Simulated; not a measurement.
Input and command of a calculation (plane waves; scalar-relativistic PAW potentials unless the input names others):

```yaml
crystal:
  lattice:
    - [3.7207517701, 0.0, 0.0]
    - [0.0, 3.7207517701, 0.0]
    - [0.0, 0.0, 5.7222074976]
  atoms:
    - { symbol: Al, position: [0.5, 0.5, 0.5] }
    - { symbol: Ga, position: [0.0, 0.0, 0.0] }
    - { symbol: P, position: [0.0, 0.5, 0.2500971141] }
    - { symbol: P, position: [0.5, 0.0, 0.7499028859] }
basis:
  ecutwfc: 420
kpoints:
  mp_grid: { grid: [8, 8, 6] }
hamiltonian:
  xc: pbe
scf:
  occupations: { method: gaussian, width: 0.02 }
  convergence: { dr2_threshold: 1.0e-16 }
  max_iter: 75
output:
  forces: true
  eigenvalues: true
  stress: true
```

```bash
dft run input.yaml --threads 1 --pin off --max-ram 2560MiB --backend cpu --events-out ev --progress --plain --runs-dir out
```

Abridged log:
```
Basis set: ecut = 420 eV, 1531 PW (Γ), exchange–correlation on 50×50×80 points (8 copies of the dense FFT grid, shifted against one another)
Bands: 17, of which v1, the nominal top of the filled ones, is band 13 counted from 1 (12 counted from 0)
Symmetry: 8 space group operations
k-points: 60 of 384 (time reversal used)
SCF iter   1: F=—  HF=-5833.841678 eV  |F-HF|=—  |Δ(HF+E_count)|=         —  Δρ=1.20e-3  dr2=1.62e-3  ethr=1.77e-3  ⟨swp⟩=7.4  Hψ=6542  notcnv=0
SCF iter   2: F=—  HF=-5833.839190 eV  |F-HF|=—  |Δ(HF+E_count)|=   2.49e-3  Δρ=7.91e-4  dr2=3.19e-4  ethr=6.22e-6  ⟨swp⟩=3.0  Hψ=2703  notcnv=0
SCF iter   3: F=—  HF=-5833.839116 eV  |F-HF|=—  |Δ(HF+E_count)|=   7.36e-5  Δρ=2.59e-4  dr2=3.32e-5  ethr=1.23e-6  ⟨swp⟩=2.3  Hψ=1752  notcnv=0
SCF iter   4: F=—  HF=-5833.839178 eV  |F-HF|=—  |Δ(HF+E_count)|=   6.15e-5  Δρ=9.01e-5  dr2=7.68e-6  ethr=1.28e-7  ⟨swp⟩=2.1  Hψ=1486  notcnv=0
SCF iter   5: F=—  HF=-5833.839184 eV  |F-HF|=—  |Δ(HF+E_count)|=   6.70e-6  Δρ=3.82e-5  dr2=3.58e-6  ethr=2.95e-8  ⟨swp⟩=2.9  Hψ=2034  notcnv=0
SCF iter   6: F=—  HF=-5833.839180 eV  |F-HF|=—  |Δ(HF+E_count)|=   4.65e-6  Δρ=1.56e-5  dr2=1.16e-7  ethr=1.38e-8  ⟨swp⟩=2.4  Hψ=1491  notcnv=0
SCF iter   7: F=—  HF=-5833.839183 eV  |F-HF|=—  |Δ(HF+E_count)|=   3.57e-6  Δρ=7.71e-6  dr2=2.66e-8  ethr=4.45e-10  ⟨swp⟩=2.0  Hψ=1812  notcnv=0
SCF iter   8: F=—  HF=-5833.839183 eV  |F-HF|=—  |Δ(HF+E_count)|=   1.30e-8  Δρ=2.58e-6  dr2=3.01e-9  ethr=1.02e-10  ⟨swp⟩=2.4  Hψ=1649  notcnv=0
SCF iter   9: F=—  HF=-5833.839183 eV  |F-HF|=—  |Δ(HF+E_count)|=   1.24e-9  Δρ=5.19e-7  dr2=1.18e-10  ethr=1.16e-11  ⟨swp⟩=2.0  Hψ=1686  notcnv=0
SCF iter  10: F=—  HF=-5833.839183 eV  |F-HF|=—  |Δ(HF+E_count)|=  5.46e-11  Δρ=2.49e-8  dr2=2.47e-13  ethr=4.55e-13 (applied; sched 1.00e-12)  ⟨swp⟩=2.0  Hψ=1880  notcnv=0
SCF iter  11: F=—  HF=-5833.839183 eV  |F-HF|=—  |Δ(HF+E_count)|=    0.00e0  Δρ=1.86e-9  dr2=3.37e-15  ethr=9.50e-16 (applied; sched 1.00e-12)  ⟨swp⟩=2.5  Hψ=2011  notcnv=0
SCF iter  12: F=—  HF=-5833.839183 eV  |F-HF|=—  |Δ(HF+E_count)|=    0.00e0  Δρ=4.12e-10  dr2=1.04e-16  ethr=1.30e-17 (applied; sched 1.00e-12)  ⟨swp⟩=3.1  Hψ=2128  notcnv=0
SCF iter  13: F=-5833.839183 eV  HF=-5833.839183 eV  |F-HF|=2.73e-12  |Δ(HF+E_count)|=  1.82e-12  Δρ=7.09e-11  dr2=7.78e-18  ethr=1.00e-12  ⟨swp⟩=2.5  Hψ=2086  notcnv=0
SCF 1 converged in 13 iterations: F = -5833.839183 eV  dr2 = 7.78e-18
SCF converged after 13 iterations
Free energy (F): -5833.839183 eV
Harris-Foulkes:  -5833.839183 eV  (|F-HF|=2.73e-12)
Internal energy: -5833.839183 eV  (E = F + TS)
E sigma→0 (E₀):  -5833.839183 eV
Fermi energy:    7.100361 eV
--- Forces (eV/Å), atoms counted from 1 ---
  atom   1  Al     0.00000000     0.00000000     0.00000000
  atom   2  Ga     0.00000000     0.00000000     0.00000000
  atom   3  P      0.00000000     0.00000000     0.00012167
  atom   4  P      0.00000000     0.00000000    -0.00012167
--- Stress (GPa, compression-positive) ---
        6.808704       0.000000       0.000000
        0.000000       6.808704       0.000000
        0.000000       0.000000       0.013388
  P = ⅓ Tr σ = 4.5436 GPa (45.436 kbar)
```

One setting here is needlessly strict: a threshold far tighter than needed (scf.convergence.dr2_threshold: not typed → 1e-16). It leaves the result as it was and can only cost iterations: the run converged in 13 SCF iterations with an energy at zero smearing within 0.01 meV/atom of the reference's, pressure 4.54 GPa, largest force 0.000 eV/Å, gap on the mesh 1.18 eV. A reference run on usual settings, whose relaxation ended at this geometry, converged, and the end of its own relaxation has pressure 4.54 GPa, largest force 0.000 eV/Å, gap on the mesh 1.18 eV (its cell was held, or driven to that pressure on purpose).

The run took 8.4 s on 1 thread of Intel(R) Xeon(R) Platinum 8488C (Sapphire Rapids), with other jobs on the host, peak memory 0.44 GiB.